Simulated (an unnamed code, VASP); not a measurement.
# Two plane-wave programs on ZnSnO3

```
CELL_PARAMETERS angstrom
2.65378 1.53216 4.67549
-2.65378 1.53216 4.67549
0.00000 -3.06432 4.67549
ATOMIC_POSITIONS crystal
Zn 0.36501 0.36501 0.36501
Zn 0.63499 0.63499 0.63499
Sn 0.14916 0.14916 0.14916
Sn 0.85084 0.85084 0.85084
O 0.04961 0.44638 0.75761
O 0.75761 0.04961 0.44638
O 0.44638 0.75761 0.04961
O 0.95039 0.55362 0.24239
O 0.55362 0.24239 0.95039
O 0.24239 0.95039 0.55362
```

The cell comes from a database or a generator and needn't be the stable form of this composition.

Alike in both runs: functional PBEsol; k mesh 6 × 6 × 6; occupations gaussian, width 0.02 eV; no spin polarisation.

The unnamed code relaxed the structure, and its values are those at the end. VASP's run is a single point on that final structure, the one shown.

|  | VASP | unnamed code |
| --- | --- | --- |
| version | VASP 6.6.1 | unnamed code |
| potentials or method | VASP PAW PBE potentials, release 64 (Zn, Sn_d, O) | scalar-relativistic, plane waves, PAW |
| plane-wave cutoff (eV) | 520 | 420 |
| valence electrons in the cell | 88 | 88 |

The unnamed code gave:

| Quantity | Value |
| --- | --- |
| gap on the k mesh at the Fermi level (eV) | 1.46 |
| least direct gap on the mesh (eV) | 1.52 |
| pressure (GPa) | 0.0 |
| rms of the force components (eV/Å) | 0.000 |

Problem. Estimate VASP's values.

Solution. gap on the k mesh at the Fermi level (eV): 1.44; least direct gap on the mesh (eV): 1.49; pressure (GPa): 0.8; rms of the force components (eV/Å): 0.012.

Caveats: the PAW data sets were made with another functional, which shifts forces and pressure a little (VASP); spin-orbit coupling is left out, which moves the levels of the heavy elements. A k mesh can miss the band edges. Expect the measured gap to be larger: semilocal functionals such as PBEsol lack the derivative discontinuity.

Cost of the runs:

- unnamed code: 36 s of wall time on 4 threads of an Arm Neoverse V2, started by `dft run input.yaml --threads 4 --pin off --max-ram 8192MiB --backend cpu --events-out ev --progress --plain --runs-dir out`.

Each time is that of a single run on a shared host, so it is rough. The unnamed code's time covers its whole relaxation, of 9 steps. The unnamed code was a development build.
